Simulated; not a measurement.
Runs of the program on CrSBr. The structure is orthorhombic, space group Pmmn (No. 59). The conventional cell has a = 3.540 Å, b = 4.755 Å, c = 8.394 Å, α = 90.00°, β = 90.00°, γ = 90.00°. Around Br (site symmetry mm2) lie 2 Cr at 2.51 Å. Around Cr (site symmetry mm2) lie 4 S at 2.39 to 2.42 Å and 2 Br at 2.51 Å. S (site symmetry mm2) is surrounded by 4 Cr at 2.39 to 2.42 Å. The cell is a database's computed one.

```csv
task,level,cell,k mesh,smearing,gap on the mesh (eV),pressure (GPa),moment (μB),relaxed volume (Å³/atom),largest force (eV/Å)
relaxation of cell and atoms,PBE+D4,relaxed,8 × 6 × 3,fermi-dirac 0.05 eV,0.41,0.0,6.00,21.83,-
relaxation of cell and atoms,PBEsol+D3(BJ),relaxed,8 × 6 × 3,fermi-dirac 0.05 eV,-,0.0,6.00,20.71,-
single point,PBE,as given,6 × 5 × 3,fermi-dirac 0.05 eV,0.43,0.2,6.00,-,0.14
relaxation of cell and atoms,PBE+D3(BJ),relaxed,8 × 6 × 3,fermi-dirac 0.05 eV,-,0.0,6.00,(a),-
relaxation of cell and atoms,BLYP+D4,relaxed,8 × 6 × 3,fermi-dirac 0.05 eV,0.42,0.0,6.00,21.61,-
single point,PBE,as given,8 × 6 × 3,gaussian 0.015 eV,0.43,0.2,6.00,-,0.14
relaxation of cell and atoms,PBE+D4,relaxed,6 × 5 × 3,fermi-dirac 0.05 eV,0.41,0.0,6.00,21.83,-
```

Alike in all rows: potentials or basis built-in PAW; spin collinear, ferromagnetic start; cutoff (eV) 420.

**Question.** Estimate the missing entries.

**Answer.** (a) 21.74.

Caveats: only a ferromagnetic start was run, and an antiferromagnetic order may lie lower in energy; odd divisions of the mesh miss points on the zone boundary, where band edges often lie, so the gap on the mesh can be too wide (some runs); the plane-wave basis is chosen anew once the cell has moved, so the energies of steps on either side of that aren't comparable (some runs); the PAW data sets come from PBE, with cores solved anew for the run's functional, which leaves a small shift of forces and pressure (some runs).

A k mesh can miss the band edges, and the runs leave out spin-orbit coupling on Br.

Wall-clock times with 6 atoms in the input: PBE single point (2 runs), 14 s each; BLYP+D4 cell relaxation, 66 s; PBE+D4 cell relaxation (2 runs), 66 to 68 s each; PBE+D3(BJ) cell relaxation, 69 s; PBEsol+D3(BJ) cell relaxation, 2.3 min. They ran on 2 threads of Intel Xeon Platinum 8259CL (Skylake/Cascade Lake) or Intel Xeon Platinum 8488C (Sapphire Rapids). Launch command: `dft run input.yaml --threads 2 --pin off --max-ram 5632MiB --backend cpu --events-out ev --progress --plain --runs-dir out`. This isn't a like-for-like benchmark. The hosts were shared, so the times are rough. The program was a development build.
